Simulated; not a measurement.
**SrGaSiH under changes of volume**

One of the cells (18.997 Å³/atom); the others are scaled copies at fixed shape and fractional positions:

```
Sr Ga Si H
1.0
     4.18810    0.00000    0.00000
    -2.09405    3.62700    0.00000
     0.00000    0.00000    5.00250
Sr Ga Si H
1 1 1 1
Direct
  0.00000 0.00000 0.00000
  0.66667 0.33333 0.54940
  0.33333 0.66667 0.44440
  0.66667 0.33333 0.90310
```

| Quantity | Value |
| --- | --- |
| Program | unnamed code |
| Functional | PBE |
| Potentials or basis | built-in PAW |
| Cutoff | 420 eV (not typed: the program's choice for these potentials) |
| k mesh | 7 × 7 × 6 |
| Occupations | fermi-dirac, width 0.05 eV |
| Spin | no spin polarisation |

```csv
volume (Å³/atom),energy over the lowest point (meV/atom),pressure (GPa),largest force (eV/Å)
17.857,?,?,?
18.237,5.84,2.5,0.090
18.617,1.43,1.2,0.047
18.997,0.00,0.0,0.009
19.377,1.23,-1.0,0.028
19.757,4.87,-2.0,0.061
20.137,10.65,-2.9,0.091
```

Problem. What does the run at 17.857 Å³/atom give?

Solution. Energy over the lowest point 13.56 meV/atom; pressure 4.0 GPa; largest force 0.136 eV/Å.

Worked out: A Birch-Murnaghan fit of order 3 (a polynomial in V^(-2/3)) to the other rows has its minimum at 19.00 Å³/atom with B0 = V·E''(V) = 56 GPa and B' = 4.4 at fixed shape and positions, which overstates the stiffness. It gives 13.57 meV/atom at 17.857 Å³/atom, against the run's 13.56, and -dE/dV = 4.0 GPa, against 4.0.

Energies are extrapolated to zero smearing.

Timing: 7 timed runs behind this (PBE single point; inputs of 4 atoms) needed 2.9 to 4.4 s of wall time each (median 3.7 s), on 2 threads of Arm Neoverse V1. Launch command: `dft run input.yaml --threads 2 --pin off --max-ram 5120MiB --backend cpu --events-out ev --progress --plain --runs-dir out`. The hosts were shared, so the times are rough. The program was a development build.
